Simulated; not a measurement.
# YbI2: equation of state with PBEsol

YbI2:

```
Yb I
1.0
     4.49570    0.00000    0.00000
    -2.24785    3.89339    0.00000
     0.00000    0.00000    7.69703
Yb I
1 2
Direct
  0.00000 0.00000 0.00000
  0.66667 0.33333 0.23088
  0.33333 0.66667 0.76912
```

The cell comes from a database or a generator and needn't be the stable form of this composition.

```yaml
Program: an electronic-structure code
Task: equation of state
Functional: PBEsol
Potentials_or_basis: built-in PAW
Cutoff: 420 eV
Density_cutoff: 1680 eV
k_mesh: 7 × 7 × 4
Occupations: fermi-dirac, width 0.05 eV
Spin: collinear spin, ferromagnetic start
Starting_moments: "[1.0, 0.0, 0.0] μB"
```

```json
{"Equilibrium volume": "42.20 Å³/atom (rough: see the caveat)", "Bulk modulus at fixed shape and positions": "23 GPa (rough)"}
```

Energy against volume, from the lowest point:
```csv
volume (Å³/atom),energy (meV/atom)
42.214,0.00
43.112,1.37
44.010,5.22
44.908,11.26
45.807,19.27
46.705,29.02
47.603,40.32
```

All runs of the series together: 120 s on 2 threads of Intel(R) Xeon(R) Processor @ 2.70GHz (shared host).

Caveat: the minimum lies near or beyond the end of the volumes run; the cell was scaled at fixed shape and fractional positions, which overstates the stiffness of a crystal with free parameters, most of all of layers and chains; this functional lacks dispersion, which binds the layers, so the pressure and a relaxed spacing across them are unreliable; without U or exact exchange the f levels are misplaced, which can shift volumes. The state reached can hang on the start; a lower one may exist.
